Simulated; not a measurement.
**MoSe2 (P6_3/mmc): from the first guess to the electronic structure**

Aim: bring MoSe2 (P6_3/mmc) to zero pressure, then compute its bands, density of states and charges.

The COD entry's cell or inner coordinates are ideal or old and differ from later refinements, so a difference from it is no clean test against experiment.

Method: DFT PBE, scalar-relativistic, plane waves, PAW.

The runs add the D3(BJ) dispersion term to the functional named. Spin polarisation is switched off on purpose; where the compound carries moments, volume, stiffness and gap are then not the real material's.

**The experiment to reproduce.**

For the layered 2H phase, a pair-distribution-function refinement of powder at room temperature gives $a = 3.2875$ Å and $c = 12.9255$ Å [6]. Rietveld refinement of commercial platelets gives $a = 3.285 \pm 0.003$ Å, $c = 12.921 \pm 0.003$ Å and a cell volume of $120.8 \pm 0.2$ Å$^3$ [4], in agreement to within about 0.1 %. An earlier experimental $c$ of 12.93 Å is quoted in [5]. Layer spacings read from electron micrographs are coarser: about 0.64 nm in powder [10], 0.65 nm in a nine-layer film on graphite [11] and 6.7 Å in a few-layer film [8], against roughly 6.5 Å from half of $c$. The indirect gap of a bulk crystal at room temperature is $1.137 \pm 0.001$ eV from photoluminescence and $1.16 \pm 0.02$ eV from a Tauc analysis of absorbance, a difference that the source ascribes to a Stokes shift [1]; it is, however, no larger than about one Tauc uncertainty. The direct A transition at K lies at 1.56 eV at 295 K in photoreflectance [3]. Exciton binding and electron–phonon coupling both place this transition below the static single-particle gap at K. Under hydrostatic pressure the A and B transitions rise by $2.3 \pm 0.1$ and $4.0 \pm 0.1$ meV/kbar [5]. Soft-X-ray photoemission at 14 K, with a resolution of roughly 0.1 eV, shows the top valence bands split by 190 meV at H, which the source takes as the spin–orbit splitting, and by 230 meV at K, where interlayer interaction also contributes [7].

Raman shifts of platelets, fitted linearly up to 7 GPa, increase by $1.68 \pm 0.08$ ($E_{1g}$), $1.3 \pm 0.2$ ($E_{2g}^1$) and $2.9 \pm 0.1$ cm$^{-1}$/GPa ($A_{1g}$) [4]. Metallization pressures spread widely. Infrared transmittance of a crystal in KBr gives an extrapolated indirect gap of 0.4 eV at 20.2 GPa and closure near 40 GPa, without a structural transition [2]; resistivity from the same study, in cubic BN, is quoted as showing metallization complete near 40 GPa [10]. Powder becomes metallic at about 26.1 GPa without a pressure medium and 29.4 GPa in helium [10], while an earlier Raman study in NaCl is quoted at about 18 GPa [10]. The criteria differ (gap extrapolation, transport, changes in Raman spectra), as do the stress conditions, and both may contribute to the spread. In core-level photoemission, a powder electrode has Mo $3d_{5/2}$ at 229.1 eV, Mo $3d_{3/2}$ at 232.2 eV and Se $3d_{5/2}$ at 54.6 eV [9]. The resulting Mo–Se $3d_{5/2}$ separation of 174.5 eV, which is free of the energy reference, matches the 174.4 eV of a slightly Se-poor film on sapphire [8]. Muon spin rotation on samples with dilute intrinsic defects finds a local field saturating near 310 mT at low temperature, interpreted as long-range static magnetic order [6]; this is unusual for a compound generally known as non-magnetic, and is no test of a calculation on the defect-free crystal.

Sources

[1] "Raman Scattering with infrared excitation resonant with MoSe$_2$ indirect band gap" (2022, arXiv:2208.02505)
[2] "Pressure induced metallization with absence of structural transition in layered molybdenum diselenide" (2015, doi:10.1038/ncomms8312)
[3] "Photoacoustic and modulated reflectance studies of indirect and direct band gap in van der Waals crystals" (2017, doi:10.1038/s41598-017-15763-1)
[4] "Mn-Intercalated MoSe$_2$ under pressure: electronic structure and vibrational characterization of a dilute magnetic semiconductor" (2019, arXiv:1906.09923)
[5] "Pressure coefficients for direct optical transitions in MoS2, MoSe2, WS2, and WSe2 crystals and semiconductor to metal transitions" (2016, doi:10.1038/srep26663)
[6] "Magnetism in Semiconducting Molybdenum Dichalcogenides" (2017, arXiv:1711.05392)
[7] "k-dependent proximity-induced modulation of spin-orbit interaction in MoSe2 interfaced with amorphous Pb" (2023, arXiv:2310.11317)
[8] "Structural and Electrical Properties of MoTe$_2$ and MoSe$_2$ Grown by Molecular Beam Epitaxy" (2016, arXiv:1603.02656)
[9] "Molybdenum dichalcogenide cathodes for aluminium-ion batteries" (2019, arXiv:1912.10607)
[10] "Pressure-induced metallization in MoSe2 under different pressure conditions" (2019, doi:10.1039/c8ra09441a)
[11] "Molecular beam epitaxial growth of MoSe2 on graphite, CaF2 and graphene" (2014, arXiv:1412.5728)

The values used for the comparison:

A printed reference work, data compilation reports, for a bulk crystal of MoSe2: lattice constant a 3.288 Å.

From “Pressure coefficients for direct optical transitions in MoS2, MoSe2, WS2, and WSe2 crystals and semiconductor to metal transitions”, 2016, pmc:4877596, for a bulk crystal of MoSe2: lattice constant c 12.93 Å.

The results are compared with them further down.

## 1. Starting point

The structure is hexagonal, space group P6_3/mmc (No. 194). The conventional cell has a = 3.288 Å, b = 3.288 Å, c = 12.900 Å, α = 90.00°, β = 90.00°, γ = 120.00°. Mo (site symmetry -6m2) has 6 Se at 2.49 Å as nearest neighbours. Se (site symmetry 3m) is surrounded by 3 Mo at 2.49 Å.

Coordinates:

```
Mo Se
1.0
     3.28800    0.00000    0.00000
    -1.64400    2.84749    0.00000
     0.00000    0.00000   12.90000
Mo Se
2 4
Direct
  0.33333 0.66667 0.25000
  0.66667 0.33333 0.75000
  0.33333 0.66667 0.62500
  0.66667 0.33333 0.12500
  0.33333 0.66667 0.87500
  0.66667 0.33333 0.37500
```

## 2. Full relaxation

File input.yaml:

```yaml
crystal:
  lattice:
    - [3.288, 0.0, 0.0]
    - [-1.644, 2.8474915276, 0.0]
    - [0.0, 0.0, 12.9]
  atoms:
    - { symbol: Mo, position: [0.3333333333, 0.6666666667, 0.25] }
    - { symbol: Mo, position: [0.6666666667, 0.3333333333, 0.75] }
    - { symbol: Se, position: [0.3333333333, 0.6666666667, 0.625] }
    - { symbol: Se, position: [0.6666666667, 0.3333333333, 0.125] }
    - { symbol: Se, position: [0.3333333333, 0.6666666667, 0.875] }
    - { symbol: Se, position: [0.6666666667, 0.3333333333, 0.375] }
basis:
  ecutwfc: 420
  ecutrho_ratio: 4
kpoints:
  mp_grid: { grid: [10, 10, 4] }
hamiltonian:
  xc: pbe
  dispersion: d3bj
scf:
  occupations: { method: gaussian, width: 0.05 }
output:
  forces: true
  stress: true
  eigenvalues: true
relax:
  f_tol: 0.01
  max_steps: 60
  cell: { stress_tol: 0.04 }
```

Launch:

```console
$ dft run input.yaml --threads 2 --pin off --max-ram 5120MiB --backend cpu --events-out ev --progress --plain --runs-dir out
```

The log of the run:

```text
Warning: RAYON_NUM_THREADS=2 ignored (pool sized by the plan → 2); use --threads N
Engine: dft, x86_64-unknown-linux-gnu
Pseudopotentials: kind: paw
Pseudopotential: Mo, paw, valence charge 14, recommended cutoff 420 eV (normal), Mo.paw
Pseudopotential: Se, paw, valence charge 16, recommended cutoff 420 eV (normal), Se.paw
Functional definition: PBE
  parameter kappa = 0.804
  parameter beta = 0.06672455060314922
  exchange = pbe_x(kappa = kappa, mu = beta*pi^2/3)
  correlation = pbe_c(beta = beta)
Crystal: 6 atoms, lattice volume = 120.777 Å³
Basis set: ecut = 420 eV, 2395 PW (Γ), exchange–correlation on 48×48×180 points (8 copies of the dense FFT grid, shifted against one another)
Bands: 56, of which v1, the nominal top of the filled ones, is band 46 counted from 1 (45 counted from 0)
Symmetry: 24 space group operations
Space group: P63/mmc (ITA 194), of the structure as read, at distance tolerance 4.9e-5 Å
k-points: 42 of 400
Non-local potential: Mo, projectors of the file, l = 0: 3, l = 1: 2, l = 2: 2, l = 3: 1
Non-local potential: Se, projectors of the file, l = 0: 2, l = 1: 2, l = 2: 3, l = 3: 1
PAW form: soft (Blöchl's): semilocal exchange-correlation on the pseudo side does not see the compensation charge
PAW one-centre angular grid: Mo, 590 points (default); XC on 64 Gauss nodes
PAW one-centre angular grid: Se, 590 points (default); XC on 64 Gauss nodes
Initial density: superposition of atomic densities (neutral atoms: chi_scale 0, normalization atom), corrected by the library's trained network
Initial wavefunctions: pseudopotential atomic-orbital guess
Functional: x = pbe(κ = 0.804, μ = 0.2195149727645171), c = pbe(β = 0.06672455060314922)
SCF iter   1: F=—  HF=-31795.025287 eV  |F-HF|=—  |Δ(HF+E_count)|=         —  Δρ=4.89e-3  dr2=7.82e-3  ethr=1.77e-3  ⟨swp⟩=6.3  Hψ=8332  notcnv=0
preconditioner: auto → Resta (q_TF=auto, 2.607 Å⁻¹)  ε∞=6.3  [insulator: Δε(μ)=0.887 eV  Ē_g=8.802 eV  σ=0.050 eV  W_gap=1.00  n_scr=40 (ndim 8)  ℏωp=20.3 eV  f_vac=0.059  D(μ)=0.00/eV (n_scr^D=0)  ε∞_Penn≈6.3]
SCF iter   2: F=—  HF=-31795.034359 eV  |F-HF|=—  |Δ(HF+E_count)|=   9.07e-3  Δρ=2.81e-3  dr2=2.45e-3  ethr=8.50e-6  ⟨swp⟩=2.0  Hψ=3630  notcnv=0  defer=19
SCF iter   3: F=—  HF=-31795.038404 eV  |F-HF|=—  |Δ(HF+E_count)|=   4.05e-3  Δρ=9.70e-4  dr2=1.76e-3  ethr=2.66e-6  ⟨swp⟩=2.1  Hψ=3184  notcnv=0  defer=19
SCF iter   4: F=—  HF=-31795.038396 eV  |F-HF|=—  |Δ(HF+E_count)|=   7.60e-6  Δρ=1.13e-4  dr2=9.22e-6  ethr=1.91e-6  ⟨swp⟩=2.3  Hψ=2961  notcnv=0  defer=19
SCF iter   5: F=—  HF=-31795.038389 eV  |F-HF|=—  |Δ(HF+E_count)|=   7.24e-6  Δρ=3.63e-5  dr2=1.72e-6  ethr=1.00e-8  ⟨swp⟩=2.1  Hψ=3973  notcnv=0  defer=19
SCF iter   6: F=—  HF=-31795.038391 eV  |F-HF|=—  |Δ(HF+E_count)|=   1.40e-6  Δρ=9.44e-6  dr2=2.88e-7  ethr=1.87e-9  ⟨swp⟩=2.0  Hψ=2996  notcnv=0  defer=19
SCF iter   7: F=-31795.038391 eV  HF=-31795.038391 eV  |F-HF|=5.40e-9  |Δ(HF+E_count)|=   1.03e-7  Δρ=2.64e-6  dr2=1.50e-8  ethr=1.09e-10  ⟨swp⟩=8.5  Hψ=9322  notcnv=0
SCF 1 converged in 7 iterations: F = -31795.038391 eV  dr2 = 1.50e-8
relax step   1: F+E_penalty+E_count = -31795.03839064 eV  Δ(F+E_penalty+E_count) = +0.000e0 eV  max|allowed force component| = 1.101e0 eV/Å  Δτ_max = 0.0000 Å  P = +4.247 GPa  Ω = 120.777 Å³  (7 SCF iters, dr2 threshold 1.00e-7 eV, accepted)
[... 14 lines left out ...]
relax step   2: F+E_penalty+E_count = -31794.89872290 eV  Δ(F+E_penalty+E_count) = +1.397e-1 eV  max|allowed force component| = 1.180e0 eV/Å  Δτ_max = 0.1930 Å  P = -1.133 GPa  Ω = 112.111 Å³  energy of the carried Pulay correction = +1.258e-3 eV  (7 SCF iters, dr2 threshold 6.00e-7 eV, rejected (line search))
[... 16 lines left out ...]
relax step   3: F+E_penalty+E_count = -31795.17289144 eV  Δ(F+E_penalty+E_count) = -1.345e-1 eV  max|allowed force component| = 9.496e-2 eV/Å  Δτ_max = 0.0846 Å  P = -0.685 GPa  Ω = 118.942 Å³  energy of the carried Pulay correction = +2.588e-4 eV  (11 SCF iters, accepted)
[... 9 lines left out ...]
relax step   4: F+E_penalty+E_count = -31795.17438905 eV  Δ(F+E_penalty+E_count) = -1.498e-3 eV  max|allowed force component| = 6.073e-3 eV/Å  Δτ_max = 0.0009 Å  P = -0.029 GPa  Ω = 118.321 Å³  energy of the carried Pulay correction = +3.472e-4 eV  (5 SCF iters, dr2 threshold 6.00e-7 eV, accepted)
[... 10 lines left out ...]
relax step   5: F+E_penalty+E_count = -31795.17440661 eV  Δ(F+E_penalty+E_count) = -1.756e-5 eV  max|allowed force component| = 1.878e-3 eV/Å  Δτ_max = 0.0023 Å  P = +0.007 GPa  Ω = 118.423 Å³  energy of the carried Pulay correction = +3.326e-4 eV  (6 SCF iters, dr2 threshold 6.97e-9 eV, accepted)
[... 10 lines left out ...]
relax step   6: F+E_penalty+E_count = -31795.17407100 eV  Δ(F+E_penalty+E_count) = +3.356e-4 eV  max|allowed force component| = 1.924e-3 eV/Å  Δτ_max = 0.0000 Å  P = +0.007 GPa  Ω = 118.423 Å³  stress off target by 1.30e-2 GPa  SCF on the basis re-selected at this cell (its energy is not comparable with the rows above)  (6 SCF iters)
basis re-selected at this cell: Δ(F+E_penalty+E_count) = +3.356e-4 eV, ΔP = +0.000 GPa vs the last step (what re-selecting the basis moved, of the pressure what is left beyond the Pulay correction that the steps carried, after the strain that the cell walked since its last selection, with what the two solves' SCF thresholds leave and, on support functions, any second-order correction that the steps lacked; it is no measure of the basis error at this ecutwfc). This SCF's stress stands 1.30e-2 GPa from its target on what of the cell is left free (relax.cell.stress_tol is 4.00e-2 GPa) and its largest allowed force component is 1.92e-3 eV/Å (relax.f_tol is 1.00e-2 eV/Å): within both
SCF converged after 6 iterations
Free energy (F): -31795.174071 eV
Harris-Foulkes:  -31795.174071 eV  (|F-HF|=7.28e-12)
Internal energy: -31795.174071 eV  (E = F + TS)
E sigma→0 (E₀):  -31795.174071 eV
Fermi energy:    13.227072 eV
--- Per-component energies (eV) ---
  E_band       = -1592.847346
  E_kinetic    = 1360.832772
  E_local      = -11459.528715  (includes V_loc(G=0)·N_el)
  E_nonlocal   = -2095.727248
  E_hartree    = 5434.617965
  E_xc         = -786.646733
  E_vxc        = -854.667555  (∫ρ·V_xc dr)
  E_paw        = -14048.312048  (= ΣΔE_a)
  E_vpaw       = 587.009554  (= ΣTr[D̂ρ^β])
  E_aug_tail   = -0.002279  (compensation charges beyond the density's cutoff)
  E_ewald      = -10197.532350
  E_disp       = -2.875436  (pairwise vdW)
  E_smearing   = -0.000000  (= −TS)
  E_closure    = 0.000000  (closes the sum)
  Σ components = -31795.174071   (vs F -31795.174071, Δ=0.00e0)
--- Forces (eV/Å), atoms counted from 1 ---
  atom   1  Mo     0.00000000    -0.00000000     0.00000000
  atom   2  Mo    -0.00000000     0.00000000    -0.00000000
  atom   3  Se    -0.00000000    -0.00000000    -0.00192407
  atom   4  Se     0.00000000     0.00000000    -0.00192407
  atom   5  Se    -0.00000000    -0.00000000     0.00192407
  atom   6  Se     0.00000000     0.00000000     0.00192407
  max |Σ_I F_I| component: 2.31e-18 eV/Å
--- Stress (GPa, compression-positive) ---
        0.012975      -0.000000      -0.000000
        0.000000       0.012975      -0.000000
       -0.000000      -0.000000      -0.003803
  P = ⅓ Tr σ = 0.0074 GPa (0.074 kbar)
--- Band table (eV; the first three rows and the last of 42) ---
  k-point 0: bands = ["-48.3492", "-48.3492", "-34.9636", "-34.9636", "-34.9636", "-34.9636", "-34.9633", "-34.9633", "-34.9632", "-34.9632", "-34.9285", "-34.9285", "-34.9280", "-34.9280", "-34.9275", "-34.9275", "-34.9271", "-34.9271", "-34.9147", "-34.9144", "-34.9127", "-34.9123", "-22.5168", "-22.5167", "-22.3147", "-22.3147", "-22.3147", "-22.3147", "-2.0921", "-1.7215", "-1.1841", "-0.6386", "6.2475", "7.5572", "9.2871", "10.3274", "10.3274", "10.3481", "10.3481", "11.3071", "11.3071", "11.3685", "11.3685", "11.6576", "12.1595", "12.8461", "15.3135", "15.3135", "15.4016", "15.4016", "15.4548", "15.4548", "15.7082", "15.7082", "18.2139", "18.7191"]
[... 3 lines left out ...]
--- Relaxed structure (5 steps of the walk, 4 accepted, 1 SCFs on fresh bases) ---
  F+E_penalty+E_count = -31795.17407100 eV   max|allowed force component| = 1.924e-3 eV/Å   (the final SCF, on the basis selected at the relaxed cell)
  cell:  # Å, volume = 118.4233 Å³
    - [3.2768983592300356, 2.732979414711938e-33, 5.978392469682364e-34]
    - [-1.6384491796150178, 2.837877224712756, 2.9278777680599814e-34]
    - [2.345537191590267e-33, 2.6806139332460197e-33, 12.734461494690573]
  atoms:
    - { symbol: Mo, position: [0.3333333333333333, 0.6666666666666666, 0.25] }
    - { symbol: Mo, position: [0.6666666666666666, 0.3333333333333333, 0.75] }
    - { symbol: Se, position: [0.3333333333333333, 0.6666666666666666, 0.6185448083225569] }
    - { symbol: Se, position: [0.6666666666666666, 0.3333333333333333, 0.11854480832255682] }
    - { symbol: Se, position: [0.3333333333333333, 0.6666666666666666, 0.8814551916774432] }
    - { symbol: Se, position: [0.6666666666666666, 0.3333333333333333, 0.38145519167744324] }
```

Wall time 19 s (2 threads of AMD EPYC 9R45 (Zen 5), shared host); peak memory 0.63 GiB.

How the relaxation went:

```tsv
step	energy from step 1 (meV/atom)	largest force component (eV/Å)	pressure (GPa)	volume (Å³/atom)
1	0.0	1.101	4.25	20.129
2	23.3	1.180	-1.13	18.685
3	-22.4	0.095	-0.69	19.824
4	-22.7	0.006	-0.03	19.720
5	-22.7	0.002	0.01	19.737
6	-22.6	0.002	0.01	19.737
```

Step 1 is the start. Step 2 was tried and not accepted. Step 6 repeats the geometry before it on a plane-wave basis chosen anew for the final cell, which shifts the energy by +0.1 meV/atom.

This gives: volume 19.737 Å³/atom, pressure 0.01 GPa, gap on the mesh 0.77 eV.

## 3. The cell, before and after

The cell before and after:

| cell as typed | before | after | change |
| --- | --- | --- | --- |
| a (Å) | 3.288 | 3.277 | -0.3 % |
| b (Å) | 3.288 | 3.277 | -0.3 % |
| c (Å) | 12.900 | 12.734 | -1.3 % |
| volume (Å³/atom) | 20.129 | 19.737 | -1.9 % |
| shortest distance (Å) | 2.491 | 2.526 | +1.4 % |
| space group | P6_3/mmc | P6_3/mmc | same |

(Part 1 of 2 ends here.)
